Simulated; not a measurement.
How much do the gradients of SiC with Fe replacing C depend on the method?

Cell: a supercell of SiC (wurtzite type, P6_3mc) built from a structure deposited in the COD, with the ions relaxed around the defect (PBE).

```cif
data_structure
_symmetry_space_group_name_H-M 'P 1'
_symmetry_Int_Tables_number 1
_cell_length_a 6.1520
_cell_length_b 6.1520
_cell_length_c 10.0960
_cell_angle_alpha 90.000
_cell_angle_beta 90.000
_cell_angle_gamma 120.000
_cell_volume 330.91
loop_
_atom_site_label
_atom_site_type_symbol
_atom_site_fract_x
_atom_site_fract_y
_atom_site_fract_z
_atom_site_occupancy
Si1 Si 0.12648 0.31272 0.97996 1
Si2 Si 0.17349 0.33695 0.50148 1
Si3 Si 0.15623 0.82799 0.00549 1
Si4 Si 0.16271 0.83152 0.51034 1
Si5 Si 0.64778 0.32594 0.00462 1
Si6 Si 0.67498 0.33359 0.50241 1
Si7 Si 0.64772 0.82200 0.00462 1
Si8 Si 0.67510 0.84179 0.50249 1
Si9 Si 0.34245 0.14404 0.26957 1
Si10 Si 0.32816 0.16298 0.75139 1
Si11 Si 0.34296 0.70023 0.26991 1
Si12 Si 0.32809 0.66519 0.75152 1
Si13 Si 0.89552 0.19813 0.23896 1
Si14 Si 0.82199 0.16114 0.74846 1
Si15 Si 0.82512 0.66273 0.25300 1
Si16 Si 0.82581 0.66297 0.75575 1
Fe17 Fe 0.29405 0.39804 0.16283 1
C18 C 0.16118 0.33065 0.69016 1
C19 C 0.15814 0.82950 0.19310 1
C20 C 0.15600 0.82802 0.69390 1
C21 C 0.67063 0.32976 0.19119 1
C22 C 0.66281 0.33343 0.68905 1
C23 C 0.67055 0.84115 0.19118 1
C24 C 0.66285 0.82955 0.68911 1
C25 C 0.33935 0.16092 0.45195 1
C26 C 0.31742 0.15639 0.93719 1
C27 C 0.33949 0.67889 0.45211 1
C28 C 0.31710 0.66039 0.93739 1
C29 C 0.84610 0.17327 0.43678 1
C30 C 0.79730 0.14870 0.93115 1
C31 C 0.83326 0.66679 0.44071 1
C32 C 0.82091 0.66057 0.94223 1
```

Sites (sets of like atoms) are named by element and the number of their first atom in this list.

First run. Level of theory: DFT, PBE, plane waves and PAW, scalar-relativistic, collinear spin, 420 eV cutoff, Γ-centred 4×4×2 k-points, Fermi–Dirac smearing 0.01 eV, cell charge -1. Start moments as typed (μB): 5 on each Fe, none on the rest. The program fits them to the shells of the files, so those used differ somewhat.

| site | atom | V_zz (10²¹ V/m²) | η | m (μB) |
| --- | --- | --- | --- | --- |
| Si1 | 1 | -4.59 | 0.25 | 0.01 |
| Si2 | 2 | 1.36 | 0.94 | 0.00 |
| Si4 | 4 | -0.35 | 0.42 | 0.00 |
| Si5 | 5 | 0.80 | 0.93 | 0.00 |
| Si7 | 7 | 0.78 | 0.95 | 0.00 |
| Si9 | 9 | 3.20 | 0.88 | 0.00 |
| Si11 | 11 | 3.21 | 0.87 | 0.00 |
| Si13 | 13 | -3.48 | 0.15 | 0.00 |
| Si15 | 15 | -0.92 | 0.34 | 0.00 |
| Fe | 17 | 7.39 | 0.79 | 0.09 |
| C19 | 19 | 0.97 | 0.49 | 0.00 |
| C23 | 23 | 1.04 | 0.56 | 0.00 |
| C30 | 30 | -0.69 | 0.74 | 0.00 |
| C32 | 32 | 0.18 | 0.19 | 0.00 |

Second run. The same atoms and settings, except that the functional is r2SCAN and the cutoff is 500 eV.

(1) Given the first result, estimate the second.

## Answers

(1) 

| site | atom | V_zz | η | change of V_zz | m (μB) |
| --- | --- | --- | --- | --- | --- |
| Si1 | 1 | -4.81 | 0.34 | -0.22 | 0.02 |
| Si2 | 2 | 1.52 | 0.77 | +0.16 | 0.00 |
| Si4 | 4 | -0.23 | 0.14 | +0.12 | 0.00 |
| Si5 | 5 | -0.82 | 0.86 | – | 0.00 |
| Si7 | 7 | -0.80 | 0.84 | – | 0.00 |
| Si9 | 9 | -3.33 | 0.97 | – | 0.00 |
| Si11 | 11 | -3.33 | 0.98 | – | 0.00 |
| Si13 | 13 | -3.47 | 0.17 | +0.01 | 0.00 |
| Si15 | 15 | -0.98 | 0.47 | -0.06 | 0.00 |
| Fe | 17 | 8.38 | 0.66 | +0.99 | 0.54 |
| C19 | 19 | 1.08 | 0.61 | +0.11 | -0.01 |
| C23 | 23 | 0.95 | 0.66 | -0.09 | -0.01 |
| C30 | 30 | -0.80 | 0.72 | -0.11 | 0.00 |
| C32 | 32 | 0.18 | 0.49 | 0.00 | 0.00 |

The largest change of V_zz along a kept axis is on Fe, from 7.39 to 8.38. In per cent, |V_zz| changes by 0 to +5 on Si, +13 on Fe (all sites that start above 2, bar those whose gradient vanishes or changes sign or whose main axis turns by over 40°). Where |V_zz| stays above 0.1 and the axes keep their order, η moves most on C32, from 0.19 to 0.49. On Si11, Si9, Si5, Si7 the largest principal value lies along another axis in the second run, so the two V_zz can't be compared directly. The table leaves out 18 of the 32 sites, with |V_zz| up to 1.08; their tensors move by 0.10 at most along any direction. The statements above cover all sites. The absolute magnetisation of the cell goes from 0.3 to 1.2 μB. Isomer shifts (Fe against α-Fe, from the density at the nucleus and a line fitted to measured compounds for each functional; the lines scatter by about 0.1 mm/s, so smaller changes between functionals mean little): Fe -0.18 → -0.14 mm/s.

The defect repeats with the cell of 32 atoms, so it feels its images: sites between two images don't show the values beside a lone defect, and zeros or small values of η there can come from the images' arrangement. C and Si carry a gradient in the pure host already, so the values there aren't the defect's effect alone. A uniform background compensates the cell's charge. The defect cell has no gap above 0.1 eV on its mesh, so the values can hang on the smearing and the k-mesh. With these PAW files V_zz is typically within 2 to 3 % of all-electron values, but misses above 10 % occur on Fe. The run lost most of its start moments on Fe; a state with other moments may lie lower.
For the first run: The centre was started off its lattice site, so that it could distort. The cell keeps the host's lattice, where the PBE pressure is 6 GPa (in a charged cell this depends on the convention for the mean potential).
For the second run: The program didn't check the stability of this electronic state in full, so a lower one may lie near.

Cost: of two timed runs behind this (inputs of 32 atoms), the shorter needed 4.3 min of wall time and the longer 16 min, on 4 threads of Arm Neoverse V1. Launch command: `dft run input.yaml --threads 4 --pin off --max-ram 8192MiB --backend cpu --events-out ev --progress --plain --runs-dir out`. The machines were shared, so the times are rough. The program was a development build.
